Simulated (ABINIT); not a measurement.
The system is VS2.

```
V S
1.0
     3.26967    0.00000    0.00000
    -1.63483    2.83161    0.00000
     0.00000    0.00000    5.93307
V S
1 2
Cartesian
  0.0000 0.0000 0.0000
  0.0000 1.8877 1.4202
  1.6348 0.9439 4.5128
```

The cell is a database's computed one.

Program: ABINIT 10.8.3 (patched build). Alike in all runs: task single point; spin collinear, ferromagnetic start; cell as given; cutoff (eV) 544; smearing fermi-dirac 0.05 eV; the mesh is coarse, so values aren't converged. Hardware: 1 thread of Arm Neoverse V1, with other jobs on the host.

Order these runs on this cell by their wall time, lowest first.
A. level LDA; potentials or basis JTH PAW LDA v2.0; k mesh 5 × 5 × 3
B. level LDA; potentials or basis JTH PAW LDA v2.0; k mesh 4 × 4 × 2
C. level PBEsol; potentials or basis JTH PAW PBE v2.0; k mesh 4 × 4 × 2

B (21 s), A (49 s), C (100 s).

Caveats: all runs use coarse meshes.

Runs at the PBE level aren't shown here.
